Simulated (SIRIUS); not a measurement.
# HfOs under changes of volume

One of the cells (17.330 Å³/atom); the others are scaled copies at fixed shape and fractional positions:

```
Os Hf
1.0
     3.26045    0.00000    0.00000
     0.00000    3.26045    0.00000
     0.00000    0.00000    3.26045
Os Hf
1 1
Direct
  0.50000 0.50000 0.50000
  0.00000 0.00000 0.00000
```

```yaml
Program: SIRIUS 7.10.0
Functional: PBE
Potentials_or_basis: PseudoDojo 0.4.1 PBE standard (scalar relativistic)
Cutoff: 1030 eV
Density_cutoff: 4119 eV
k_mesh: 8 × 8 × 8
Occupations: fermi-dirac, width 0.05 eV
Spin: no spin polarisation
```

```tsv
volume (Å³/atom)	energy over the lowest point (meV/atom)	pressure (GPa)
15.971	83.42	21.2
16.311	?	?
16.651	18.89	9.4
17.330	0.00	-0.3
17.670	5.04	-4.4
18.010	18.41	-8.1
```

**Question.** What does the run at 16.311 Å³/atom give?

**Answer.** Energy over the lowest point 44.99 meV/atom; pressure 15.0 GPa.

Worked out: A Birch-Murnaghan fit of order 3 (a polynomial in V^(-2/3)) to the other rows has its minimum at 17.31 Å³/atom with B0 = V·E''(V) = 224 GPa and B' = 4.1. It gives 44.85 meV/atom at 16.311 Å³/atom, against the run's 44.99, and -dE/dV = 15.1 GPa, against 15.0.

Energies are extrapolated to zero smearing.

Cost: 6 timed runs behind this (PBE single point; inputs of 2 atoms) needed 67 to 73 s of wall time each (median 70 s), on one thread of Arm Neoverse V1. The hosts were shared with other jobs.
